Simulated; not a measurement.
The system is TiPd.

```xyz
2
Lattice="3.1800 0.0000 0.0000 0.0000 3.1800 0.0000 0.0000 0.0000 3.1800" Properties=species:S:1:pos:R:3 pbc="T T T"
Pd    0.0000    0.0000    0.0000
Ti    1.5900    1.5900    1.5900
```

| Item | Value |
| --- | --- |
| Program | unnamed code |
| Task | relaxation of cell and atoms |
| Functional | PBEsol |
| Dispersion | D3(BJ) |
| Potentials or basis | built-in PAW |
| Cutoff | 420 eV (not typed: the program's choice for these potentials) |
| k mesh | 8 × 8 × 8 |
| Occupations | fermi-dirac, width 0.05 eV |
| Spin | no spin polarisation |

At the start: volume 16.08 Å³/atom.

Q: Where does the relaxation end?

A: It ends after 6 steps and the volume is 14.79 Å³/atom (-8.0 %); space group Pm-3m (No. 221, to 0.05 Å).

The path:
| step | energy change (eV) | largest force (eV/Å) | volume (Å³) |
| --- | --- | --- | --- |
| 1 | 0.0000 | 0.0000 | 32.16 |
| 2 | -0.0329 | 0.0000 | 27.68 |
| 3 | -0.1115 | 0.0000 | 29.87 |
| 4 | -0.1131 | 0.0000 | 29.61 |
| 5 | -0.1131 | 0.0000 | 29.58 |
| 6 | -0.1125 | 0.0000 | 29.58 |

Final structure:
```cif
data_structure
_symmetry_space_group_name_H-M 'P 1'
_symmetry_Int_Tables_number 1
_cell_length_a 3.0927
_cell_length_b 3.0927
_cell_length_c 3.0927
_cell_angle_alpha 90.000
_cell_angle_beta 90.000
_cell_angle_gamma 90.000
_cell_volume 29.58
loop_
_atom_site_label
_atom_site_type_symbol
_atom_site_fract_x
_atom_site_fract_y
_atom_site_fract_z
_atom_site_occupancy
Pd1 Pd 0.00000 0.00000 0.00000 1
Ti1 Ti 0.50000 0.50000 0.50000 1
```

Caveat: the plane-wave basis is chosen anew once the cell has moved, so the energies of steps on either side of that aren't comparable; pairwise dispersion overbinds metals, which lowers pressure and volume; the PAW data sets come from PBE, with cores solved anew for the run's functional, which leaves a small shift of forces and pressure.

The PBEsol+D3(BJ) cell relaxation behind this (2 atoms in its input) took 4 s of wall time on 2 threads of Arm Neoverse V2, with a peak memory of 0.31 GiB. Command: `dft run input.yaml --threads 2 --pin off --max-ram 5632MiB --backend cpu --events-out ev --progress --plain --runs-dir out`. The host was shared, and the program was a development build.
